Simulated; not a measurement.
**AlN with an N vacancy: Gradients around a point defect**

Defect: an N vacancy, cell charge +3, 47 atoms; a supercell of AlN (wurtzite type, P6_3mc) built from an entry of the Crystallography Open Database (COD), with the ions relaxed around the defect (PBE).

```yaml
crystal:
  lattice:
    - [9.33900, 0.00000, 0.00000]
    - [-3.11300, 5.39187, 0.00000]
    - [0.00000, 0.00000, 9.96200]
  atoms:
    - { symbol: Al, position: [0.11032, 0.33276, 0.93807] }
    - { symbol: Al, position: [0.11005, 0.33290, 0.50764] }
    - { symbol: Al, position: [0.10982, 0.83213, 0.99747] }
    - { symbol: Al, position: [0.10561, 0.82879, 0.50260] }
    - { symbol: Al, position: [0.44555, 0.33513, 0.99583] }
    - { symbol: Al, position: [0.44887, 0.33801, 0.50209] }
    - { symbol: Al, position: [0.44646, 0.83413, 0.99673] }
    - { symbol: Al, position: [0.44948, 0.83615, 0.50216] }
    - { symbol: Al, position: [0.77824, 0.33469, 0.99702] }
    - { symbol: Al, position: [0.77560, 0.33660, 0.50259] }
    - { symbol: Al, position: [0.77773, 0.83194, 0.99754] }
    - { symbol: Al, position: [0.77645, 0.82726, 0.50306] }
    - { symbol: Al, position: [0.23978, 0.14670, 0.26105] }
    - { symbol: Al, position: [0.22705, 0.16140, 0.74633] }
    - { symbol: Al, position: [0.24220, 0.71526, 0.26105] }
    - { symbol: Al, position: [0.22784, 0.67972, 0.74656] }
    - { symbol: Al, position: [0.55816, 0.17288, 0.24814] }
    - { symbol: Al, position: [0.55658, 0.16825, 0.75123] }
    - { symbol: Al, position: [0.55367, 0.66241, 0.25062] }
    - { symbol: Al, position: [0.55530, 0.66588, 0.75073] }
    - { symbol: Al, position: [0.84565, 0.13314, 0.26389] }
    - { symbol: Al, position: [0.87871, 0.15882, 0.74639] }
    - { symbol: Al, position: [0.88844, 0.66658, 0.25252] }
    - { symbol: Al, position: [0.88823, 0.66619, 0.75127] }
    - { symbol: N, position: [0.11091, 0.33337, 0.70332] }
    - { symbol: N, position: [0.11161, 0.83315, 0.19115] }
    - { symbol: N, position: [0.11038, 0.83250, 0.68990] }
    - { symbol: N, position: [0.44307, 0.33454, 0.18825] }
    - { symbol: N, position: [0.44578, 0.33366, 0.69040] }
    - { symbol: N, position: [0.44646, 0.83364, 0.18940] }
    - { symbol: N, position: [0.44679, 0.83598, 0.69063] }
    - { symbol: N, position: [0.78042, 0.33670, 0.18937] }
    - { symbol: N, position: [0.77686, 0.33474, 0.69069] }
    - { symbol: N, position: [0.77836, 0.83131, 0.18990] }
    - { symbol: N, position: [0.77657, 0.83012, 0.69105] }
    - { symbol: N, position: [0.22048, 0.16891, 0.44233] }
    - { symbol: N, position: [0.22311, 0.16398, 0.94074] }
    - { symbol: N, position: [0.22105, 0.66226, 0.44227] }
    - { symbol: N, position: [0.22376, 0.67083, 0.94121] }
    - { symbol: N, position: [0.55462, 0.16610, 0.43754] }
    - { symbol: N, position: [0.55589, 0.16727, 0.94215] }
    - { symbol: N, position: [0.55664, 0.66780, 0.43937] }
    - { symbol: N, position: [0.55582, 0.66676, 0.94133] }
    - { symbol: N, position: [0.89075, 0.16815, 0.44374] }
    - { symbol: N, position: [0.88569, 0.16400, 0.94010] }
    - { symbol: N, position: [0.88822, 0.66586, 0.44049] }
    - { symbol: N, position: [0.88986, 0.66732, 0.94208] }
```

Atoms are numbered from 1 in the order listed; like atoms form one site, named after its first atom.

The vacancy sits at fractional position (0.1111, 0.3333, 0.1900).

Method: Kohn–Sham DFT, PBE, plane waves and PAW, scalar-relativistic, 420 eV cutoff, Γ-centred 3×4×2 k-points, Fermi–Dirac smearing 0.01 eV, cell charge +3.

V_zz is the principal component of the electric field gradient with the largest magnitude, η = (V_xx − V_yy)/V_zz and C_Q = eQV_zz/h.

Moments used: Q(27Al) = 146.6 mb; Q(14N) = 20.44 mb.

The last gradient column comes from a run on the pure host: its own cell of 4 atoms at the same lattice, PBE, 12×12×7 k-points, ions relaxed with PBE. Small differences can come from the two k-meshes. Its pressure is 4 GPa.

(1) What gradients do the nuclei at and around the defect feel?

Results:

(1) The run is not spin-polarised.

```json
{"site": "Al13", "atoms alike": "1", "distance (Å)": "2.17", "V_zz (10²¹ V/m²)": "9.18", "η": "0.14", "C_Q (MHz)": "32.5", "V_zz (η) in the pure host": "0.48 (0.00)"}
{"site": "Al15", "atoms alike": "1", "distance (Å)": "2.18", "V_zz (10²¹ V/m²)": "9.15", "η": "0.16", "C_Q (MHz)": "32.4", "V_zz (η) in the pure host": "0.48 (0.00)"}
{"site": "Al21", "atoms alike": "1", "distance (Å)": "2.27", "V_zz (10²¹ V/m²)": "9.57", "η": "0.09", "C_Q (MHz)": "33.9", "V_zz (η) in the pure host": "0.48 (0.00)"}
{"site": "Al1", "atoms alike": "1", "distance (Å)": "2.51", "V_zz (10²¹ V/m²)": "8.17", "η": "0.03", "C_Q (MHz)": "28.9", "V_zz (η) in the pure host": "0.48 (0.00)"}
{"site": "N39", "atoms alike": "1", "distance (Å)": "3.07", "V_zz (10²¹ V/m²)": "0.87", "η": "0.83", "C_Q (MHz)": "0.430", "V_zz (η) in the pure host": "-0.017 (0.00)"}
{"site": "N36", "atoms alike": "1", "distance (Å)": "3.07", "V_zz (10²¹ V/m²)": "1.40", "η": "0.56", "C_Q (MHz)": "0.694", "V_zz (η) in the pure host": "-0.017 (0.00)"}
{"site": "N38", "atoms alike": "1", "distance (Å)": "3.08", "V_zz (10²¹ V/m²)": "1.41", "η": "0.59", "C_Q (MHz)": "0.694", "V_zz (η) in the pure host": "-0.017 (0.00)"}
{"site": "N37", "atoms alike": "1", "distance (Å)": "3.08", "V_zz (10²¹ V/m²)": "0.86", "η": "0.84", "C_Q (MHz)": "0.423", "V_zz (η) in the pure host": "-0.017 (0.00)"}
{"site": "N45", "atoms alike": "1", "distance (Å)": "3.09", "V_zz (10²¹ V/m²)": "0.67", "η": "0.96", "C_Q (MHz)": "0.333", "V_zz (η) in the pure host": "-0.017 (0.00)"}
{"site": "N31", "atoms alike": "1", "distance (Å)": "5.88", "V_zz (10²¹ V/m²)": "0.23", "η": "0.94", "C_Q (MHz)": "0.114", "V_zz (η) in the pure host": "-0.017 (0.00)"}
{"site": "Al18", "atoms alike": "1", "distance (Å)": "6.45", "V_zz (10²¹ V/m²)": "0.36", "η": "0.56", "C_Q (MHz)": "1.28", "V_zz (η) in the pure host": "0.48 (0.00)"}
```

The nearest sites are listed, then the nearest (where missing) and the farthest of each element: 11 of 47 sites, with |V_zz| up to 1.96 on the others.

Against the pure host, among the host's own atoms, the gradient tensor moves most on Al21 at 2.27 Å, by 9.73 along its most changed direction (V_zz from 0.48 to 9.57, now along another axis); on Al18, the farthest listed (6.45 Å), it moves by 0.18. On Al13, Al15 and Al21 the largest value lies along another axis than in the host, so the two V_zz can't be compared directly.

The defect repeats with the cell of 47 atoms, so it feels its images. N31 and Al18 lie about as near to a second image as to the first, so V_zz and η there (zeros too) aren't those beside a lone defect. The shape of the repeated cell lowers the symmetry of the defect's site from 3m to 1, so η and the spread among like neighbours partly reflect the cell. A uniform background compensates the cell's charge. With a gap of 1.0 eV on this mesh, small gradients can still move by 0.1 × 10²¹ V/m² or more as the k-mesh gets denser. The cell keeps the host's lattice, and with the defect in it the PBE pressure is 12 GPa (in a charged cell this depends on the convention for the mean potential). Where η is near 1 the sign of V_zz means little.

The relaxation (8 steps) took 9.8 min of wall time (9.8 min of CPU time) and 1.3 GiB at its peak, on 1 thread of Arm Neoverse V2 (aarch64; 8 cores open to the job, memory cap 3.0 GiB, no GPU), a shared host with a load of 0.6 a core.
